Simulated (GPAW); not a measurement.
# CsPbCl3 (Pm-3m) in GPAW: settings compared, part 2 of 3

GPAW 26.7.0. Earlier steps stand in the parts before.

**3. Band structure, PBEsol**

File run.py:

```python
from ase import Atoms
from ase.dft.bandgap import bandgap
from ase.io import write
from ase.units import GPa
from gpaw import GPAW, PW, setup_paths

setup_paths.insert(0, '.')

atoms = Atoms(['Pb', 'Cs', 'Cl', 'Cl', 'Cl'],
              cell=[[5.605, 0.0, 0.0],
                    [0.0, 5.605, 0.0],
                    [0.0, 0.0, 5.605]],
              scaled_positions=[[0.5, 0.5, 0.5],
                                [0.0, 0.0, 0.0],
                                [0.5, 0.0, 0.5],
                                [0.0, 0.5, 0.5],
                                [0.5, 0.5, 0.0]],
              pbc=True)

calc = GPAW(mode=PW(600),
            xc='PBEsol',
            kpts={'size': (5, 5, 5), 'gamma': True},
            occupations={'name': 'fermi-dirac', 'width': 0.05},
            nbands=37,
            convergence={'density': 1e-05, 'energy': 1e-05},
            maxiter=150,
            txt='gpaw.txt')
atoms.calc = calc
energy = atoms.get_potential_energy()
forces = atoms.get_forces()
stress = atoms.get_stress()
calc.write('gs.gpw')
write('result.traj', atoms)
print(f'Energy: {energy:.6f} eV')
print('Forces (eV/A):')
print(forces.round(4))
print('Stress (GPa):', (stress / GPa).round(3))
print('Fermi level:', round(calc.get_fermi_level(), 4), 'eV')
print(f'Gap: {bandgap(calc)[0]:.4f} eV, direct: {bandgap(calc, direct=True)[0]:.4f} eV')

path = atoms.cell.bandpath('GXMGRX,MR', npoints=100, eps=1e-4)
bs_calc = calc.fixed_density(kpts=path, symmetry='off', nbands=65,
                             convergence={'bands': 'CBM+6.0', 'eigenstates': 1e-6}, txt='bands.txt')
bs = bs_calc.band_structure()
bs.write('bs.json')
print(f'Gap on the path: {bandgap(bs_calc)[0]:.4f} eV')
```

Potentials or basis: PAW data sets generated in the run's folder for this functional, pw.

Command:

```bash
gpaw-setup -f PBEsol Cl Cs Pb
OMP_NUM_THREADS=1 python run.py
```

gpaw.txt:

```text
__  _  _
 | _ |_)|_||  |
 |__||  | ||/\| - 26.7.0

Input parameters:
  mode=PW(ecut=600.0),
  convergence={'density': 1e-05, 'energy': 1e-05},
  kpts=MonkhorstPack(size=(5, 5, 5), gamma=True),
  maxiter=150,
  nbands=37,
  occupations=Occupations(name='fermi-dirac', width=0.05),
  xc=XC(name='PBEsol')

Diagonalizing LCAO Hamiltonian
Converting LCAO to pw mode
    .-------------.
   /|             |
  / |             |
 *  |             |
 |  |             |
 | Cl    Pb       |
 |  |   Cl        |
 |  .-------------.
 | /     Cl      /
 |/             /
 Cs------------*

Atoms  # Å, Bohr magnetons
|   | symbol |        x |        y |        z |    initial magnetic moments |
|---|--------|----------|----------|----------|-----------------------------|
| 0 |     Pb | 2.802500 | 2.802500 | 2.802500 | ( 0.0000,  0.0000,  0.0000) |
| 1 |     Cs | 0.000000 | 0.000000 | 0.000000 | ( 0.0000,  0.0000,  0.0000) |
| 2 |     Cl | 2.802500 | 0.000000 | 2.802500 | ( 0.0000,  0.0000,  0.0000) |
| 3 |     Cl | 0.000000 | 2.802500 | 2.802500 | ( 0.0000,  0.0000,  0.0000) |
| 4 |     Cl | 2.802500 | 2.802500 | 0.000000 | ( 0.0000,  0.0000,  0.0000) |

Unit cell  # Å
| periodic |        x |        y |        z |  lengths |    angles |
|----------|----------|----------|----------|----------|-----------|
|      yes | 5.605000 | 0.000000 | 0.000000 | 5.605000 | 90.000000 |
|      yes | 0.000000 | 5.605000 | 0.000000 | 5.605000 | 90.000000 |
|      yes | 0.000000 | 0.000000 | 5.605000 | 5.605000 | 90.000000 |

Number of symmetries: 48
Symmetry operations  # r_c * U_cc + t_c -> r_c
|    | kind |            matrix            |
|----|------|------------------------------|
|  0 |  E   |  1, 0, 0,  0, 1, 0,  0, 0, 1 |
|  1 |  σ   |  1, 0, 0,  0, 1, 0,  0, 0,-1 |
|  2 |  σ   |  1, 0, 0,  0, 0, 1,  0, 1, 0 |
|  3 |  C4  |  1, 0, 0,  0, 0, 1,  0,-1, 0 |
|  4 |  C4  |  1, 0, 0,  0, 0,-1,  0, 1, 0 |
|  5 |  σ   |  1, 0, 0,  0, 0,-1,  0,-1, 0 |
|  6 |  σ   |  1, 0, 0,  0,-1, 0,  0, 0, 1 |
|  7 |  C2  |  1, 0, 0,  0,-1, 0,  0, 0,-1 |
|  8 |  σ   |  0, 1, 0,  1, 0, 0,  0, 0, 1 |
|  9 |  C2  |  0, 1, 0,  1, 0, 0,  0, 0,-1 |
| 10 |  C3  |  0, 1, 0,  0, 0, 1,  1, 0, 0 |
| 11 |  S6  |  0, 1, 0,  0, 0, 1, -1, 0, 0 |
| 12 |  S6  |  0, 1, 0,  0, 0,-1,  1, 0, 0 |
| 13 |  C3  |  0, 1, 0,  0, 0,-1, -1, 0, 0 |
| 14 |  C4  |  0, 1, 0, -1, 0, 0,  0, 0, 1 |
| 15 |  S4  |  0, 1, 0, -1, 0, 0,  0, 0,-1 |
| 16 |  C3  |  0, 0, 1,  1, 0, 0,  0, 1, 0 |
| 17 |  S6  |  0, 0, 1,  1, 0, 0,  0,-1, 0 |
| 18 |  σ   |  0, 0, 1,  0, 1, 0,  1, 0, 0 |
| 19 |  C4  |  0, 0, 1,  0, 1, 0, -1, 0, 0 |
| 20 |  C2  |  0, 0, 1,  0,-1, 0,  1, 0, 0 |
| 21 |  S4  |  0, 0, 1,  0,-1, 0, -1, 0, 0 |
| 22 |  S6  |  0, 0, 1, -1, 0, 0,  0, 1, 0 |
| 23 |  C3  |  0, 0, 1, -1, 0, 0,  0,-1, 0 |
| 24 |  S6  |  0, 0,-1,  1, 0, 0,  0, 1, 0 |
| 25 |  C3  |  0, 0,-1,  1, 0, 0,  0,-1, 0 |
| 26 |  C4  |  0, 0,-1,  0, 1, 0,  1, 0, 0 |
| 27 |  σ   |  0, 0,-1,  0, 1, 0, -1, 0, 0 |
| 28 |  S4  |  0, 0,-1,  0,-1, 0,  1, 0, 0 |
| 29 |  C2  |  0, 0,-1,  0,-1, 0, -1, 0, 0 |
| 30 |  C3  |  0, 0,-1, -1, 0, 0,  0, 1, 0 |
| 31 |  S6  |  0, 0,-1, -1, 0, 0,  0,-1, 0 |
| 32 |  C4  |  0,-1, 0,  1, 0, 0,  0, 0, 1 |
| 33 |  S4  |  0,-1, 0,  1, 0, 0,  0, 0,-1 |
| 34 |  S6  |  0,-1, 0,  0, 0, 1,  1, 0, 0 |
| 35 |  C3  |  0,-1, 0,  0, 0, 1, -1, 0, 0 |
| 36 |  C3  |  0,-1, 0,  0, 0,-1,  1, 0, 0 |
| 37 |  S6  |  0,-1, 0,  0, 0,-1, -1, 0, 0 |
| 38 |  σ   |  0,-1, 0, -1, 0, 0,  0, 0, 1 |
| 39 |  C2  |  0,-1, 0, -1, 0, 0,  0, 0,-1 |
| 40 |  σ   | -1, 0, 0,  0, 1, 0,  0, 0, 1 |
| 41 |  C2  | -1, 0, 0,  0, 1, 0,  0, 0,-1 |
| 42 |  C2  | -1, 0, 0,  0, 0, 1,  0, 1, 0 |
| 43 |  S4  | -1, 0, 0,  0, 0, 1,  0,-1, 0 |
| 44 |  S4  | -1, 0, 0,  0, 0,-1,  0, 1, 0 |
| 45 |  C2  | -1, 0, 0,  0, 0,-1,  0,-1, 0 |
| 46 |  C2  | -1, 0, 0,  0,-1, 0,  0, 0, 1 |
| 47 |  i   | -1, 0, 0,  0,-1, 0,  0, 0,-1 |

BZ-sampling:
  Number of BZ points: 125
  Number of IBZ points: 10

  Monkhorst-Pack size: [5, 5, 5]
  Monkhorst-Pack shift: [0, 0, 0]

K-points  # in reciprocal-cell coordinates
|   |                                coordinates |     weight |
|---|--------------------------------------------|------------|
| 0 | (  0.00000000,   0.00000000,   0.00000000) | 0.00800000 |
| 1 | (  0.20000000,   0.00000000,   0.00000000) | 0.04800000 |
| 2 | (  0.20000000,   0.20000000,   0.00000000) | 0.09600000 |
| 3 | (  0.20000000,   0.20000000,   0.20000000) | 0.06400000 |
| 4 | (  0.40000000,   0.00000000,   0.00000000) | 0.04800000 |
| 5 | (  0.40000000,   0.20000000,   0.00000000) | 0.19200000 |
| 6 | (  0.40000000,   0.20000000,   0.20000000) | 0.19200000 |
| 7 | (  0.40000000,   0.40000000,   0.00000000) | 0.09600000 |
| 8 | (  0.40000000,   0.40000000,   0.20000000) | 0.19200000 |
| 9 | (  0.40000000,   0.40000000,   0.40000000) | 0.06400000 |

Plane wave coefficients: 5896
Cutoff: 600.0 eV

Spin-components: 1 (collinear spins)
Bands:           37
Projectors:      26
Spin-degeneracy: 2
Datatype:        complex128

Parallelization:
  kpt:    1
  domain: 1
  band:   1

Density:
  Valence electrons: 44.0
  Components: 1
  Grid points: [32 32 32]
  Charge: 0.0  # |e|

Potential:
  Grid points: [32 32 32]

species:
  Pb:
    name:    Lead
    Z:       82.0
    valence: 14
    core:    68
    charge:  0.0  # [|e|]
    compensation charges:
      type: gauss
      rc: 0.38  # [Å]
      lmax: 2
    cutoffs:
      filter: 2.36  # [Å]
      core: 2.43  # [Å]
    projectors
    | kind |    occ | energy [eV] | rcut [Å] |
    |------|--------|-------------|----------|
    |   6s |  2.000 |     -12.024 |    1.259 |
    |   6p |  2.000 |      -3.525 |    1.275 |
    |   5d | 10.000 |     -21.194 |    1.217 |
    |    s |        |      15.187 |    1.259 |
    |    p |        |      23.686 |    1.275 |
    |    d |        |       6.017 |    1.217 |

    Using partial waves for Pb as LCAO basis

  Cs:
    name:    Caesium
    Z:       55.0
    valence: 9
    core:    46
    charge:  0.0  # [|e|]
    compensation charges:
      type: gauss
      rc: 0.33  # [Å]
      lmax: 2
    cutoffs:
      filter: 2.06  # [Å]
      core: 2.51  # [Å]
    projectors
    | kind |    occ | energy [eV] | rcut [Å] |
    |------|--------|-------------|----------|
    |   5s |  2.000 |     -26.762 |    1.164 |
    |   6s |  1.000 |      -2.083 |    1.164 |
    |   5p |  6.000 |     -13.550 |    1.058 |
    |    p |        |      13.661 |    1.058 |
    |    d |        |       0.000 |    1.058 |

    Using partial waves for Cs as LCAO basis

  Cl:
    name:    Chlorine
    Z:       17.0
    valence: 7
    core:    10
    charge:  0.0  # [|e|]
    compensation charges:
      type: gauss
      rc: 0.25  # [Å]
      lmax: 2
    cutoffs:
      filter: 1.40  # [Å]
      core: 1.49  # [Å]
    projectors
    | kind |    occ | energy [eV] | rcut [Å] |
    |------|--------|-------------|----------|
    |   3s |  2.000 |     -20.615 |    0.794 |
    |   3p |  5.000 |      -8.561 |    0.794 |
    |    s |        |       6.597 |    0.794 |
    |    p |        |      18.651 |    0.794 |
    |    d |        |       0.000 |    0.794 |

    Using partial waves for Cl as LCAO basis

Reference energy: -816446.376281  # eV

eigensolver:
[... 26 lines left out ...]
convergence criteria:
- Maximum integral of absolute [dens]ity change: 1e-05 electrons / valence electron
- Maximum [total energy] change in last 3 cyles: 1e-05 eV / valence electron
- Maximum integral of absolute [eigenst]ate change: 4e-08 eV^2 / valence electron
maximum number of iterations: 150

SCF iterations
|iter     | |      energy | eigst |  dens |
|---------|-|-------------|-------|-------|
|iter:   1| |  -19.141149 | -0.05 |       |
|iter:   2| |  -19.051386 | -1.72 | -1.27 |
|iter:   3| |  -18.540232 | -1.83 | -1.32 |
|iter:   4| |  -18.524240 | -3.07 | -1.78 |
|iter:   5| |  -18.526457 | -4.12 | -2.24 |
|iter:   6| |  -18.526720 | -4.96 | -2.92 |
|iter:   7| |  -18.526739c| -6.20 | -3.54 |
|iter:   8| |  -18.526743c| -7.11 | -3.98 |
|iter:   9| |  -18.526743c| -7.47c| -4.84 |
|iter:  10| |  -18.526743c| -8.05c| -5.51c|

Converged in 10 steps
Energy contributions relative to reference atoms: (reference = -816446.376281)

Energy contributions:
  Kinetic:          26.251819
  Coulomb:         -27.303827
  Zero:             -0.012407
  External:          0.000000
  Xc:              -17.462328
  Entropy:          -0.000000
  Spinorbit:         0.000000
  ----------------------------
  Free energy:     -18.526743
  Extrapolated:    -18.526743

dipole moment: (-52.530262, -52.530262, -52.530262)  # |e|*Ang

Fermi level: 4.038
Eigenvalues  # (at kpt = [0.000, 0.000, 0.000])
| band index |      eig [eV] | occ [0-2] |
|------------|---------------|-----------|
|          0 |       -18.374 |     2.000 |
|        ... |               |           |
|         14 |        -1.776 |     2.000 |
|         15 |        -1.776 |     2.000 |
|         16 |         0.311 |     2.000 |
|         17 |         0.311 |     2.000 |
|         18 |         0.311 |     2.000 |
|         19 |         0.418 |     2.000 |
[... 8 lines left out ...]
|         28 |         9.033 |     0.000 |
|         29 |         9.033 |     0.000 |
|        ... |               |           |
|         36 |        13.505 |     0.000 |

Gap: 2.806 eV
Transition (v -> c):
  (s=0, k=9, n=21, [0.40, 0.40, 0.40]) -> (s=0, k=9, n=22, [0.40, 0.40, 0.40])
No difference between direct/indirect transitions

Forces  # eV/Ang
|        x |        y |       z |
|----------|----------|---------|
|  0.00000 | -0.00000 | 0.00000 |  # Pb   0
|  0.00000 | -0.00000 | 0.00000 |  # Cs   1
|  0.00000 | -0.00000 | 0.00000 |  # Cl   2
| -0.00000 | -0.00000 | 0.00000 |  # Cl   3
|  0.00000 |  0.00000 | 0.00000 |  # Cl   4

Stress tensor  # eV/Ang^3
|         x |         y |         z |
|-----------|-----------|-----------|
| -0.000100 | -0.000000 |  0.000000 |
| -0.000000 | -0.000100 |  0.000000 |
|  0.000000 |  0.000000 | -0.000100 |

# Writing to gs.gpw (mode='')
```

Run time: 7.4 min. Hardware: 1 thread of Arm Neoverse V1, shared host; peak memory 1.1 GiB.

Results:

```yaml
Free_energy: -18.5267 eV
Pressure: 0.0 GPa
Band_gap_along_the_path: 1.74 eV, direct
```

Levels at the corners of the path, in eV from the valence-band top:
| point | band 18 | band 19 | band 20 | band 21 | band 22 | band 23 | band 24 | band 25 | band 26 | band 27 |
| --- | --- | --- | --- | --- | --- | --- | --- | --- | --- | --- |
| Γ | -2.68 | -2.68 | -2.58 | -2.58 | -2.58 | 3.17 | 4.16 | 4.16 | 5.05 | 5.05 |
| X | -2.78 | -2.78 | -2.69 | -2.69 | -1.72 | 2.86 | 4.55 | 5.09 | 5.18 | 5.18 |
| M | -2.87 | -2.87 | -2.81 | -2.26 | -0.83 | 2.34 | 2.34 | 4.77 | 5.27 | 5.64 |
| Γ | -2.68 | -2.68 | -2.58 | -2.58 | -2.58 | 3.17 | 4.16 | 4.16 | 5.05 | 5.05 |
| R | -2.80 | -2.25 | -2.25 | -2.25 | 0.00 | 1.74 | 1.74 | 1.74 | 4.94 | 5.45 |
| X | -2.78 | -2.78 | -2.69 | -2.69 | -1.72 | 2.86 | 4.55 | 5.09 | 5.18 | 5.18 |
| M | -2.87 | -2.87 | -2.81 | -2.26 | -0.83 | 2.34 | 2.34 | 4.77 | 5.27 | 5.64 |
| R | -2.80 | -2.25 | -2.25 | -2.25 | 0.00 | 1.74 | 1.74 | 1.74 | 4.94 | 5.45 |

Caveat: spin-orbit coupling is left out, which moves the levels of the heavy elements.

**4. Equation of state, PBE**

File run.py:

```python
from ase import Atoms
from ase.eos import EquationOfState
from ase.io import Trajectory
from ase.units import GPa
from gpaw import GPAW, PW

atoms = Atoms(['Pb', 'Cs', 'Cl', 'Cl', 'Cl'],
              cell=[[5.605, 0.0, 0.0],
                    [0.0, 5.605, 0.0],
                    [0.0, 0.0, 5.605]],
              scaled_positions=[[0.5, 0.5, 0.5],
                                [0.0, 0.0, 0.0],
                                [0.5, 0.0, 0.5],
                                [0.0, 0.5, 0.5],
                                [0.5, 0.5, 0.0]],
              pbc=True)

traj = Trajectory('eos.traj', 'w')
volumes, energies = [], []
for x in [0.94, 0.96, 0.98, 1.0, 1.02, 1.04, 1.06]:
    a = atoms.copy()
    a.set_cell(atoms.cell * x**(1 / 3), scale_atoms=True)
    calc = GPAW(mode=PW(600),
                xc='PBE',
                kpts={'size': (5, 5, 5), 'gamma': True},
                occupations={'name': 'fermi-dirac', 'width': 0.05},
                nbands=37,
                convergence={'density': 1e-05, 'energy': 1e-05},
                maxiter=150,
                txt=f'eos-{x:.2f}.txt')
    a.calc = calc
    energies.append(a.get_potential_energy(force_consistent=True))
    volumes.append(a.get_volume())
    p = -a.get_stress()[:3].mean() / GPa
    calc.write(f'eos-{x:.2f}.gpw')
    traj.write(a)
    print(f'{x:.2f} {volumes[-1]:10.4f} A^3 {energies[-1]:14.6f} eV {p:9.3f} GPa', flush=True)

v0, e0, B = EquationOfState(volumes, energies, eos='birchmurnaghan').fit()
print(f'V0 = {v0:.4f} A^3, E0 = {e0:.6f} eV, B0 = {B / GPa:.2f} GPa')
```

Potentials or basis: GPAW PAW data sets (gpaw-data 1.2.1), pw.

Command:

```bash
OMP_NUM_THREADS=1 python run.py
```

It took 4.5 min on 1 thread of Arm Neoverse V1, shared host; peak memory 0.48 GiB.

The run converged. Its results:

```
Equilibrium volume : 37.60 Å³/atom (rough: see the caveat)
Bulk modulus       : 22 GPa (rough)
```

Energy against volume, from the lowest point:
| volume (Å³/atom) | energy (meV/atom) |
| --- | --- |
| 33.104 | 46.44 |
| 33.809 | 31.74 |
| 34.513 | 20.19 |
| 35.217 | 11.54 |
| 35.922 | 5.42 |
| 36.626 | 1.71 |
| 37.330 | 0.00 |

Caveat: the minimum lies near or beyond the end of the volumes run. Spin-orbit coupling is left out, which matters for the levels of Cs, Pb.

(Part 2 of 3 ends here.)
